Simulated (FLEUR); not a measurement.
# AlIr (Pm-3m) in FLEUR: a series of runs, part 2 of 2

FLEUR MaX-R8.1 (later development tree).

## (3) Equation of state, r2SCAN, 12.62 Å³/atom (volume scaled by 0.94)

Changes to inp.xml since step 2:

```diff
@@ -6,3 +6,3 @@
    <calculationSetup>
-      <cutoffs Kmax="5.19" Gmax="16.1" GmaxXC="16.1" numbands="0"/>
+      <cutoffs Kmax="5.36" Gmax="16.6" GmaxXC="16.6" numbands="0"/>
       <scfLoop itmax="80" minDistance="0.0001" maxIterBroyd="30" imix="Anderson" alpha="0.05" precondParam="0.0" spinf="2.0" sdNocoIR="T"/>
@@ -27,3 +27,3 @@
       <xi:include xmlns:xi="http://www.w3.org/2001/XInclude" href="sym.xml"> </xi:include>
-      <bulkLattice scale="1.0">
+      <bulkLattice scale="0.9795861087">
          <bravaisMatrix>
@@ -37,3 +37,3 @@
       <species name="Iridium (Ir)" element="Ir" atomicNumber="77">
-         <mtSphere radius="2.6" gridPoints="877" logIncrement="0.015"/>
+         <mtSphere radius="2.52" gridPoints="877" logIncrement="0.015"/>
          <atomicCutoffs lmax="10" lnonsphr="10"/>
@@ -55,3 +55,3 @@
       <species name="Aluminum (Al)" element="Al" atomicNumber="13">
-         <mtSphere radius="1.89" gridPoints="625" logIncrement="0.018"/>
+         <mtSphere radius="1.83" gridPoints="625" logIncrement="0.018"/>
          <atomicCutoffs lmax="8" lnonsphr="8"/>
```

Potentials or basis: all-electron, FLAPW.

On the command line:

```console
inpgen -f crystal.txt -profile fastHighL
# inp.xml edited to the form shown
fleur_MPI
```

Log:

```text
Welcome to FLEUR        (www.flapw.de)
      MaX-Release 8.1          (www.max-centre.eu)
 func_ids         498         497         498         497
 MetaGGA potential functional detected - V_tau will be computed
 Auxiliary Potential for radial basis: exchange=         117  correlation=         130
The functional 'Re-regularized SCAN exchange by Furness et al' is an exchange functional, it belongs to the 'MGGA' family and is defined in the reference(s):
[1] J. W. Furness, A. D. Kaplan, J. Ning, J. P. Perdew, and J. Sun.,  J. Phys. Chem. Lett. 11, 8208-8215 (2020)
[2] J. W. Furness, A. D. Kaplan, J. Ning, J. P. Perdew, and J. Sun.,  J. Phys. Chem. Lett. 11, 9248-9248 (2020)
The functional 'Re-regularized SCAN correlation by Furness et al' is a correlation functional, it belongs to the 'MGGA' family and is defined in the reference(s):
[1] J. W. Furness, A. D. Kaplan, J. Ning, J. P. Perdew, and J. Sun.,  J. Phys. Chem. Lett. 11, 8208-8215 (2020)
[2] J. W. Furness, A. D. Kaplan, J. Ning, J. P. Perdew, and J. Sun.,  J. Phys. Chem. Lett. 11, 9248-9248 (2020)
 Using same functional for VXC and EXC

 ========== k-point set info ==========
 Selected k-point list: default-1
 k-point list type: mesh
 9 x 9 x 9
 Number of k points: 35

 ------------Calculation Setup---------------------------
 Number of MPI-tasks      :            1
 Number of PE/node        :            1
 Number of OMP-threads    :            1
 Most efficient MPI parallelization for:
           1           5           7          35
 Additional eigenvalue parallelization possible
 Number of basis functions:          559
 Approximate size of matrices (H+S) per k-point:         0.005 GB
 --------------------------------------------------------
The functional 'Hammer, Hansen, and Norskov' is an exchange functional, it belongs to the 'GGA' family and is defined in the reference(s):
[1] B. Hammer, L. B. Hansen, and J. K. Nørskov.,  Phys. Rev. B 59, 7413 (1999)
The functional 'Perdew, Burke & Ernzerhof' is a correlation functional, it belongs to the 'GGA' family and is defined in the reference(s):
[1] J. P. Perdew, K. Burke, and M. Ernzerhof.,  Phys. Rev. Lett. 77, 3865 (1996)
[2] J. P. Perdew, K. Burke, and M. Ernzerhof.,  Phys. Rev. Lett. 78, 1396 (1997)
 Using same functional for VXC and EXC
 Using auxiliary GGA potential for the first iteration of MetaGGA calculation.
 Reset of history
 Reset of history
 Iteration:     1   Distance:      51.34742371 me/bohr^3
The functional 'Hammer, Hansen, and Norskov' is an exchange functional, it belongs to the 'GGA' family and is defined in the reference(s):
[1] B. Hammer, L. B. Hansen, and J. K. Nørskov.,  Phys. Rev. B 59, 7413 (1999)
The functional 'Perdew, Burke & Ernzerhof' is a correlation functional, it belongs to the 'GGA' family and is defined in the reference(s):
[1] J. P. Perdew, K. Burke, and M. Ernzerhof.,  Phys. Rev. Lett. 77, 3865 (1996)
[2] J. P. Perdew, K. Burke, and M. Ernzerhof.,  Phys. Rev. Lett. 78, 1396 (1997)
 Using same functional for VXC and EXC
 Iteration:     2   Distance:      48.64240881 me/bohr^3
The functional 'Hammer, Hansen, and Norskov' is an exchange functional, it belongs to the 'GGA' family and is defined in the reference(s):
[1] B. Hammer, L. B. Hansen, and J. K. Nørskov.,  Phys. Rev. B 59, 7413 (1999)
The functional 'Perdew, Burke & Ernzerhof' is a correlation functional, it belongs to the 'GGA' family and is defined in the reference(s):
[1] J. P. Perdew, K. Burke, and M. Ernzerhof.,  Phys. Rev. Lett. 77, 3865 (1996)
[2] J. P. Perdew, K. Burke, and M. Ernzerhof.,  Phys. Rev. Lett. 78, 1396 (1997)
 Using same functional for VXC and EXC
 Iteration:     3   Distance:      46.18354393 me/bohr^3
The functional 'Hammer, Hansen, and Norskov' is an exchange functional, it belongs to the 'GGA' family and is defined in the reference(s):
[1] B. Hammer, L. B. Hansen, and J. K. Nørskov.,  Phys. Rev. B 59, 7413 (1999)
The functional 'Perdew, Burke & Ernzerhof' is a correlation functional, it belongs to the 'GGA' family and is defined in the reference(s):
[1] J. P. Perdew, K. Burke, and M. Ernzerhof.,  Phys. Rev. Lett. 77, 3865 (1996)
[2] J. P. Perdew, K. Burke, and M. Ernzerhof.,  Phys. Rev. Lett. 78, 1396 (1997)
 Using same functional for VXC and EXC
 Iteration:     4   Distance:       3.12243108 me/bohr^3
The functional 'Hammer, Hansen, and Norskov' is an exchange functional, it belongs to the 'GGA' family and is defined in the reference(s):
[1] B. Hammer, L. B. Hansen, and J. K. Nørskov.,  Phys. Rev. B 59, 7413 (1999)
The functional 'Perdew, Burke & Ernzerhof' is a correlation functional, it belongs to the 'GGA' family and is defined in the reference(s):
[1] J. P. Perdew, K. Burke, and M. Ernzerhof.,  Phys. Rev. Lett. 77, 3865 (1996)
[2] J. P. Perdew, K. Burke, and M. Ernzerhof.,  Phys. Rev. Lett. 78, 1396 (1997)
 Using same functional for VXC and EXC
 Iteration:     5   Distance:       1.82278586 me/bohr^3
The functional 'Hammer, Hansen, and Norskov' is an exchange functional, it belongs to the 'GGA' family and is defined in the reference(s):
[1] B. Hammer, L. B. Hansen, and J. K. Nørskov.,  Phys. Rev. B 59, 7413 (1999)
The functional 'Perdew, Burke & Ernzerhof' is a correlation functional, it belongs to the 'GGA' family and is defined in the reference(s):
[1] J. P. Perdew, K. Burke, and M. Ernzerhof.,  Phys. Rev. Lett. 77, 3865 (1996)
[2] J. P. Perdew, K. Burke, and M. Ernzerhof.,  Phys. Rev. Lett. 78, 1396 (1997)
 Using same functional for VXC and EXC
 Iteration:     6   Distance:       1.30118711 me/bohr^3
The functional 'Hammer, Hansen, and Norskov' is an exchange functional, it belongs to the 'GGA' family and is defined in the reference(s):
[1] B. Hammer, L. B. Hansen, and J. K. Nørskov.,  Phys. Rev. B 59, 7413 (1999)
The functional 'Perdew, Burke & Ernzerhof' is a correlation functional, it belongs to the 'GGA' family and is defined in the reference(s):
[1] J. P. Perdew, K. Burke, and M. Ernzerhof.,  Phys. Rev. Lett. 77, 3865 (1996)
[2] J. P. Perdew, K. Burke, and M. Ernzerhof.,  Phys. Rev. Lett. 78, 1396 (1997)
 Using same functional for VXC and EXC
 Iteration:     7   Distance:       0.49400207 me/bohr^3
The functional 'Hammer, Hansen, and Norskov' is an exchange functional, it belongs to the 'GGA' family and is defined in the reference(s):
[1] B. Hammer, L. B. Hansen, and J. K. Nørskov.,  Phys. Rev. B 59, 7413 (1999)
The functional 'Perdew, Burke & Ernzerhof' is a correlation functional, it belongs to the 'GGA' family and is defined in the reference(s):
[1] J. P. Perdew, K. Burke, and M. Ernzerhof.,  Phys. Rev. Lett. 77, 3865 (1996)
[2] J. P. Perdew, K. Burke, and M. Ernzerhof.,  Phys. Rev. Lett. 78, 1396 (1997)
 Using same functional for VXC and EXC
 Iteration:     8   Distance:       0.56039361 me/bohr^3
The functional 'Hammer, Hansen, and Norskov' is an exchange functional, it belongs to the 'GGA' family and is defined in the reference(s):
[1] B. Hammer, L. B. Hansen, and J. K. Nørskov.,  Phys. Rev. B 59, 7413 (1999)
The functional 'Perdew, Burke & Ernzerhof' is a correlation functional, it belongs to the 'GGA' family and is defined in the reference(s):
[1] J. P. Perdew, K. Burke, and M. Ernzerhof.,  Phys. Rev. Lett. 77, 3865 (1996)
[2] J. P. Perdew, K. Burke, and M. Ernzerhof.,  Phys. Rev. Lett. 78, 1396 (1997)
 Using same functional for VXC and EXC
 Iteration:     9   Distance:       0.06708850 me/bohr^3
The functional 'Hammer, Hansen, and Norskov' is an exchange functional, it belongs to the 'GGA' family and is defined in the reference(s):
[1] B. Hammer, L. B. Hansen, and J. K. Nørskov.,  Phys. Rev. B 59, 7413 (1999)
The functional 'Perdew, Burke & Ernzerhof' is a correlation functional, it belongs to the 'GGA' family and is defined in the reference(s):
[1] J. P. Perdew, K. Burke, and M. Ernzerhof.,  Phys. Rev. Lett. 77, 3865 (1996)
[2] J. P. Perdew, K. Burke, and M. Ernzerhof.,  Phys. Rev. Lett. 78, 1396 (1997)
 Using same functional for VXC and EXC
 Iteration:    10   Distance:       0.01195911 me/bohr^3
The functional 'Hammer, Hansen, and Norskov' is an exchange functional, it belongs to the 'GGA' family and is defined in the reference(s):
[1] B. Hammer, L. B. Hansen, and J. K. Nørskov.,  Phys. Rev. B 59, 7413 (1999)
The functional 'Perdew, Burke & Ernzerhof' is a correlation functional, it belongs to the 'GGA' family and is defined in the reference(s):
[1] J. P. Perdew, K. Burke, and M. Ernzerhof.,  Phys. Rev. Lett. 77, 3865 (1996)
[2] J. P. Perdew, K. Burke, and M. Ernzerhof.,  Phys. Rev. Lett. 78, 1396 (1997)
 Using same functional for VXC and EXC
 Iteration:    11   Distance:       0.00623650 me/bohr^3
The functional 'Hammer, Hansen, and Norskov' is an exchange functional, it belongs to the 'GGA' family and is defined in the reference(s):
[1] B. Hammer, L. B. Hansen, and J. K. Nørskov.,  Phys. Rev. B 59, 7413 (1999)
The functional 'Perdew, Burke & Ernzerhof' is a correlation functional, it belongs to the 'GGA' family and is defined in the reference(s):
[1] J. P. Perdew, K. Burke, and M. Ernzerhof.,  Phys. Rev. Lett. 77, 3865 (1996)
[2] J. P. Perdew, K. Burke, and M. Ernzerhof.,  Phys. Rev. Lett. 78, 1396 (1997)
 Using same functional for VXC and EXC
 Iteration:    12   Distance:       0.00164775 me/bohr^3
The functional 'Hammer, Hansen, and Norskov' is an exchange functional, it belongs to the 'GGA' family and is defined in the reference(s):
[1] B. Hammer, L. B. Hansen, and J. K. Nørskov.,  Phys. Rev. B 59, 7413 (1999)
The functional 'Perdew, Burke & Ernzerhof' is a correlation functional, it belongs to the 'GGA' family and is defined in the reference(s):
[1] J. P. Perdew, K. Burke, and M. Ernzerhof.,  Phys. Rev. Lett. 77, 3865 (1996)
[2] J. P. Perdew, K. Burke, and M. Ernzerhof.,  Phys. Rev. Lett. 78, 1396 (1997)
 Using same functional for VXC and EXC
 Iteration:    13   Distance:       0.00047215 me/bohr^3
The functional 'Hammer, Hansen, and Norskov' is an exchange functional, it belongs to the 'GGA' family and is defined in the reference(s):
[1] B. Hammer, L. B. Hansen, and J. K. Nørskov.,  Phys. Rev. B 59, 7413 (1999)
The functional 'Perdew, Burke & Ernzerhof' is a correlation functional, it belongs to the 'GGA' family and is defined in the reference(s):
[1] J. P. Perdew, K. Burke, and M. Ernzerhof.,  Phys. Rev. Lett. 77, 3865 (1996)
[2] J. P. Perdew, K. Burke, and M. Ernzerhof.,  Phys. Rev. Lett. 78, 1396 (1997)
 Using same functional for VXC and EXC
 Iteration:    14   Distance:       0.00040499 me/bohr^3
The functional 'Hammer, Hansen, and Norskov' is an exchange functional, it belongs to the 'GGA' family and is defined in the reference(s):
[1] B. Hammer, L. B. Hansen, and J. K. Nørskov.,  Phys. Rev. B 59, 7413 (1999)
The functional 'Perdew, Burke & Ernzerhof' is a correlation functional, it belongs to the 'GGA' family and is defined in the reference(s):
[1] J. P. Perdew, K. Burke, and M. Ernzerhof.,  Phys. Rev. Lett. 77, 3865 (1996)
[2] J. P. Perdew, K. Burke, and M. Ernzerhof.,  Phys. Rev. Lett. 78, 1396 (1997)
 Using same functional for VXC and EXC
 Iteration:    15   Distance:       0.00001588 me/bohr^3

 ********************************************************************
 Run finished successfully
 Stop message:
   all done
 ********************************************************************
```

It took 64 s on 1 thread of Arm Neoverse V2, shared host; peak memory 0.09 GiB.

Results:

- Free energy: -492513.6222 eV
- Band gap on the k mesh: none (metal or under the smearing width)
- Valence electrons inside the program's atomic spheres: Ir 29.88; Al 8.69 (radii Ir 2.52, Al 1.83 bohr)

Caveat: the meta-GGA is that of a development version, with a GGA for the radial functions and cores and without core tails.

## (4) Equation of state, r2SCAN, 12.89 Å³/atom (volume scaled by 0.96)

Changes to inp.xml since step 3:

```diff
@@ -27,3 +27,3 @@
       <xi:include xmlns:xi="http://www.w3.org/2001/XInclude" href="sym.xml"> </xi:include>
-      <bulkLattice scale="0.9795861087">
+      <bulkLattice scale="0.9864848297">
          <bravaisMatrix>
```

On the command line:

```console
inpgen -f crystal.txt -profile fastHighL
# inp.xml edited to the form shown
fleur_MPI
```

Run time: 66 s. Hardware: 1 thread of Arm Neoverse V2, shared host; peak memory 0.09 GiB.

It converged, with:

| Item | Value |
| --- | --- |
| Free energy | -492513.6691 eV |
| Band gap on the k mesh | none (metal or under the smearing width) |
| Valence electrons inside the program's atomic spheres | Ir 29.84; Al 8.67 (radii Ir 2.52, Al 1.83 bohr) |

Caveat: the meta-GGA is that of a development version, with a GGA for the radial functions and cores and without core tails.

## (5) Equation of state, r2SCAN, 13.43 Å³/atom

Changes to inp.xml since step 4:

```diff
@@ -27,3 +27,3 @@
       <xi:include xmlns:xi="http://www.w3.org/2001/XInclude" href="sym.xml"> </xi:include>
-      <bulkLattice scale="0.9864848297">
+      <bulkLattice scale="1.0000000000">
          <bravaisMatrix>
```

On the command line:

```console
inpgen -f crystal.txt -profile fastHighL
# inp.xml edited to the form shown
fleur_MPI
```

It took 69 s on 1 thread of Arm Neoverse V2, shared host; peak memory 0.09 GiB.

The run converged. Its results:

```
Free energy                                           : -492513.7027 eV
Band gap on the k mesh                                : none (metal or under the smearing width)
Valence electrons inside the program's atomic spheres : Ir 29.75; Al 8.64 (radii Ir 2.52, Al 1.83 bohr)
```

Caveat: the meta-GGA is that of a development version, with a GGA for the radial functions and cores and without core tails.

## (6) Equation of state, r2SCAN, 13.96 Å³/atom (volume scaled by 1.04)

Changes to inp.xml since step 5:

```diff
@@ -27,3 +27,3 @@
       <xi:include xmlns:xi="http://www.w3.org/2001/XInclude" href="sym.xml"> </xi:include>
-      <bulkLattice scale="1.0000000000">
+      <bulkLattice scale="1.0131594038">
          <bravaisMatrix>
```

Potentials or basis: all-electron, FLAPW.

On the command line:

```console
inpgen -f crystal.txt -profile fastHighL
# inp.xml edited to the form shown
fleur_MPI
```

Wall time 74 s (1 thread of Arm Neoverse V2, shared host); peak memory 0.09 GiB.

Results (log left out):

```yaml
Free_energy: -492513.6693 eV
Band_gap_on_the_k_mesh: none (metal or under the smearing width)
Valence_electrons_inside_the_program's_atomic_spheres: Ir 29.67; Al 8.61 (radii Ir 2.52, Al 1.83 bohr)
```

Caveat: the meta-GGA is that of a development version, with a GGA for the radial functions and cores and without core tails.

## (7) Equation of state, r2SCAN, 14.23 Å³/atom (volume scaled by 1.06)

Changes to inp.xml since step 6:

```diff
@@ -27,3 +27,3 @@
       <xi:include xmlns:xi="http://www.w3.org/2001/XInclude" href="sym.xml"> </xi:include>
-      <bulkLattice scale="1.0131594038">
+      <bulkLattice scale="1.0196128224">
          <bravaisMatrix>
```

On the command line:

```console
inpgen -f crystal.txt -profile fastHighL
# inp.xml edited to the form shown
fleur_MPI
```

It took 81 s on 1 thread of Arm Neoverse V2, shared host; peak memory 0.09 GiB.

The run converged. Its results:

```
Free energy                                           : -492513.6317 eV
Band gap on the k mesh                                : none (metal or under the smearing width)
Valence electrons inside the program's atomic spheres : Ir 29.64; Al 8.60 (radii Ir 2.52, Al 1.83 bohr)
```

Caveat: the meta-GGA is that of a development version, with a GGA for the radial functions and cores and without core tails.

## (8) Equation of state, r2SCAN

Potentials or basis: all-electron, FLAPW.

No new run: the results of the series are fitted here.

What came out:

* Equilibrium volume: 13.41 Å³/atom
* Bulk modulus: 250 GPa

Energy against volume, from the lowest point:
```tsv
volume (Å³/atom)	energy (meV/atom)
12.621	40.25
12.890	16.79
13.427	0.00
13.964	16.70
14.232	35.47
```

Caveat: the meta-GGA is that of a development version, with a GGA for the radial functions and cores and without core tails. The run has no spin-orbit coupling, so splittings on Ir are missing.
